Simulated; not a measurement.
## Band structure of V₂H

```
V H
1.0
     2.23000   -1.50000    0.00000
     2.23000    1.50000    0.00000
    -0.42747    0.00000    4.43947
V H
2 1
Direct
  0.75000 0.75000 0.75000
  0.25000 0.25000 0.25000
  0.50000 0.50000 0.00000
```

Atom numbers follow the list: V1, V2, H3.

The cell comes from COD entry 2300580, which wasn't checked; take it as a given geometry. Its inner coordinates are ideal values, not refined ones.

Computed with an electronic-structure code, DFT, PBE, all-electron LAPW, scalar-relativistic.

Settings: a Γ-centred 16×16×9 k mesh, Fermi–Dirac smearing of 0.03 eV, basis error target 1 meV/atom, spin-polarised from start moments V1 1.5, V2 1.5 μB (the moments died away, and the run ended non-magnetic).

Points in fractions of the reciprocal vectors of this cell: Γ (0, 0, 0), C (-0.364, 0.364, 0), C2 (-0.636, -0.364, 0), Y2 (-0.5, -0.5, 0), M2 (-0.5, -0.5, 0.5), D (-0.647, -0.353, 0.5), D2 (-0.353, 0.353, 0.5), A (0, 0, 0.5). The path joins them by straight lines in the order Γ–C–C2–Y2–Γ–M2–D–D2–A; legs that retrace an earlier one aren't tabulated. Energies are in eV from the Fermi level.

Question: Metal or insulator at this level of theory?

Answer: No gap opens: metallic or semimetallic.

Question: Tabulate bands 15 to 22, counted from the lowest band of the run, along the path.

Answer: 
| k (1/Å) | point | band 15 | band 16 | band 17 | band 18 | band 19 | band 20 | band 21 | band 22 |
| --- | --- | --- | --- | --- | --- | --- | --- | --- | --- |
| 0.00 | Γ | -9.11 | -3.28 | -1.44 | -1.01 | -0.01 | 0.00 | 0.64 | 1.29 |
| 0.38 |  | -8.62 | -2.76 | -1.96 | -0.91 | -0.10 | 0.23 | 0.53 | 1.29 |
| 0.76 |  | -7.49 | -2.36 | -1.70 | -1.13 | -0.15 | 0.04 | 0.44 | 0.87 |
| 1.14 |  | -6.59 | -2.14 | -1.38 | -1.36 | -0.95 | 0.26 | 0.78 | 1.75 |
| 1.53 | C | -6.46 | -2.25 | -2.23 | -1.41 | -0.82 | 1.28 | 1.67 | 1.70 |
| 1.95 |  | -6.52 | -2.13 | -1.49 | -1.44 | -1.24 | -0.07 | 1.13 | 1.89 |
| 2.38 |  | -6.65 | -2.52 | -1.65 | -1.38 | -0.84 | -0.52 | 1.52 | 1.57 |
| 2.81 |  | -6.52 | -2.13 | -1.49 | -1.44 | -1.24 | -0.07 | 1.13 | 1.89 |
| 3.23 | C2 | -6.46 | -2.25 | -2.23 | -1.41 | -0.82 | 1.28 | 1.67 | 1.70 |
| 3.38 |  | -6.54 | -2.65 | -2.38 | -1.34 | -0.68 | 1.45 | 1.93 | 2.14 |
| 3.52 |  | -6.62 | -2.99 | -2.53 | -1.21 | -0.56 | 1.36 | 2.37 | 2.48 |
| 3.66 |  | -6.68 | -3.21 | -2.65 | -1.08 | -0.50 | 1.30 | 2.37 | 2.91 |
| 3.80 | Y2 | -6.70 | -3.29 | -2.69 | -1.02 | -0.49 | 1.27 | 2.37 | 3.03 |
| 4.16 |  | -6.89 | -3.30 | -2.42 | -0.85 | -0.73 | 1.35 | 2.16 | 2.19 |
| 4.51 |  | -7.69 | -3.09 | -2.06 | -0.49 | -0.42 | 0.63 | 0.90 | 1.32 |
| 4.86 |  | -8.68 | -2.95 | -1.95 | -0.60 | -0.08 | 0.01 | 0.79 | 1.13 |
| 5.22 | Γ | -9.11 | -3.28 | -1.44 | -1.01 | -0.01 | 0.00 | 0.64 | 1.29 |
| 5.60 |  | -8.62 | -2.94 | -2.16 | -0.58 | 0.01 | 0.03 | 0.87 | 1.14 |
| 5.98 |  | -7.56 | -2.85 | -2.10 | -0.36 | -0.07 | 0.65 | 0.68 | 0.89 |
| 6.36 |  | -6.80 | -2.42 | -2.11 | -1.16 | 0.07 | 0.80 | 1.07 | 1.31 |
| 6.74 | M2 | -6.53 | -2.37 | -2.07 | -1.55 | 0.38 | 0.78 | 0.82 | 1.03 |
| 6.89 |  | -6.51 | -2.28 | -2.00 | -1.53 | 0.02 | 0.23 | 1.33 | 1.35 |
| 7.05 |  | -6.47 | -2.04 | -1.80 | -1.49 | -0.51 | -0.32 | 1.76 | 1.76 |
| 7.20 |  | -6.42 | -1.69 | -1.59 | -1.43 | -0.92 | -0.83 | 1.90 | 1.99 |
| 7.35 | D | -6.38 | -1.70 | -1.44 | -1.31 | -1.18 | -0.90 | 1.71 | 1.89 |
| 7.77 |  | -6.60 | -2.73 | -1.48 | -1.19 | -0.76 | -0.08 | 1.33 | 1.80 |
| 8.18 |  | -6.82 | -3.30 | -1.71 | -1.03 | -0.61 | 1.24 | 1.31 | 2.30 |
| 8.60 |  | -6.60 | -2.73 | -1.48 | -1.19 | -0.76 | -0.08 | 1.33 | 1.80 |
| 9.01 | D2 | -6.38 | -1.70 | -1.44 | -1.31 | -1.18 | -0.90 | 1.71 | 1.89 |
| 9.38 |  | -6.58 | -2.08 | -2.07 | -1.23 | -0.82 | -0.57 | 1.52 | 1.58 |
| 9.75 |  | -7.25 | -2.85 | -1.68 | -1.27 | -0.91 | -0.84 | 1.64 | 1.70 |
| 10.12 |  | -8.01 | -4.07 | -0.94 | -0.91 | -0.87 | -0.50 | 1.51 | 1.60 |
| 10.49 | A | -8.34 | -4.61 | -0.85 | -0.49 | -0.32 | -0.30 | 1.26 | 1.36 |

Run time: the run behind this (3 atoms in its input) needed 3.1 min (wall time) on one thread (processor not recorded). The program was a development build.
